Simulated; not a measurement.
An input for the program (TaSe2):

File run.py:

```python
import json

import ase.io
import numpy as np
from ase.calculators.calculator import CalculationFailed, Calculator
from ase.stress import full_3x3_to_voigt_6_stress
from ase.units import GPa
from ase.vibrations import Vibrations

import dft as az

class DftCalculator(Calculator):
    implemented_properties = ["energy", "free_energy", "forces", "stress", "magmom"]

    def calculate(self, atoms, properties, system_changes):
        super().calculate(atoms, properties, system_changes)
        structure = atoms.copy()
        structure.set_constraint()
        structure.set_momenta(None)
        structure.set_masses(None)
        outcome = (
            az.Crystal.from_ase(structure)
            .calculation()
            .basis(xc_grid=2)
            .kpoints(7, 7, 4)
            .functional("blyp", dispersion="d3bj")
            .pseudopotentials(kind="paw", source="jth")
            .scf(tolerance=2e-10)
            .occupations(method="fixed")
            .forces()
            .stress()
            .run(threads=2)
        )
        if not outcome.report["converged"]:
            raise CalculationFailed("SCF not converged")
        report = outcome.report
        self.results = {
            "free_energy": report["lagrangian_ev"],
            "energy": report["lagrangian_ev"],
            "forces": np.array(report["forces_ev_ang"]),
            "stress": -GPa * full_3x3_to_voigt_6_stress(report["stress_gpa"]),
            "magmom": report["magnetization_mub"],
        }

np.set_printoptions(precision=5, suppress=True, linewidth=110)
atoms = ase.io.read("TaSe2.xyz")
atoms.calc = DftCalculator()
vib = Vibrations(atoms, delta=0.02)
vib.run()
vib.summary()
f = vib.get_frequencies()
json.dump({"q": [[0, 0, 0]], "cm": [(f.real - f.imag).tolist()]}, open("results.json", "w"))
```

The input TaSe2.xyz:

```xyz
3
Lattice="3.5098476785 0.0000000000 0.0000000000 -1.7549238393 3.0396172530 0.0000000000 0.0000000000 0.0000000000 6.5995988500" Properties=species:S:1:pos:R:3 pbc="T T T"
Ta     0.0000000000      0.0000000000      0.0000000000
Se    -0.0000000002      2.0264115021      1.6275090555
Se     1.7549238394      1.0132057509      4.9720897945
```

Potentials or basis: JTH PAW.

Command:

```sh
$ python run.py
```

Q: What does the program do with it?

A: The run stopped without a result. It printed:

Output:

```text
Traceback (most recent call last):
  File "run.py", line 51, in <module>
  File "run.py", line 33, in calculate
  [frames inside libraries left out]
dft.RefusalError: inconsistent input (scf.occupations.method, magnetization): a σ = 0 step fill (method: fixed, or a smearing width below the step floor) cannot realise an odd electron count (25) without a locked total moment — the per-k integer fill puts the same N_el/2 bands in each spin channel; set magnetization.spin_polarized: true with magnetization.spin_locking.lock_magnetization: hard and an odd magnetization.initial_magnetization (the unpaired electron then fills one channel), or use a smearing method with a finite width, such as fermi_dirac
```

The BLYP+D3(BJ) phonon run behind this lasted 1.5 s of wall time on 2 threads of Arm Neoverse V1. The host was shared with other jobs. The program was a development build.
